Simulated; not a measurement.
## SiO2: Field gradients at the nuclei

The cell is a refined structure from the COD.

Space group P3_221 (No. 154); a = 4.9164, c = 5.4084 Å, γ = 120.00°.

```
site  Wyckoff  site symmetry       x       y       z
  Si       3a            .2.  0.4697  0.0000  0.6667
   O       6c              1  0.4135  0.2676  0.7856
```

One atom of each set is listed.

All values are calculated (DFT, PBE, plane waves and PAW, scalar-relativistic, 420 eV cutoff, Γ-centred 7×7×6 k-points, Fermi–Dirac smearing 0.02 eV), not measured.

C_Q = eQV_zz/h, which is 24.18 MHz for Q = 1 b and V_zz = 10²¹ V/m²; η = (V_xx − V_yy)/V_zz.

O-17: I = 5/2, Q = -25.58 mb. Q values from Pyykkö, Mol. Phys. 116, 1328 (2018).

```json
{"site": "Si", "atoms": "3", "first shell": "4 O at 1.61 Å", "V_xx, V_yy, V_zz (10²¹ V/m²)": "-0.14, -0.64, 0.78", "η": "0.63", "C_Q (MHz)": "–"}
{"site": "O", "atoms": "6", "first shell": "2 Si at 1.61 Å, angle 144°", "V_xx, V_yy, V_zz (10²¹ V/m²)": "-3.66, -5.48, 9.15", "η": "0.20", "C_Q (MHz)": "-5.66"}
```

At O V_zz runs parallel to the line that joins its two neighbours (within 1°).

Si has no stable isotope with a ground-state quadrupole moment in the table, so no C_Q is given.

The calculated pressure of 7 GPa (PBE) comes largely from the unrelaxed atoms: it is 2.3 GPa once they are relaxed in the same cell. The largest force is 0.4 eV/Å, so the atoms aren't at the calculated equilibrium and relaxing them would move these values.

Time and hardware: of two timed runs behind this (inputs of 9 atoms), the shorter took 6 s of wall time and the longer 16 s, on 4 threads of Intel Xeon Platinum 8259CL (Skylake/Cascade Lake). Launch command: `dft run input.yaml --threads 4 --pin off --max-ram 8192MiB --backend cpu --events-out ev --progress --plain --runs-dir out`. The hosts were shared, and the program was a development build.
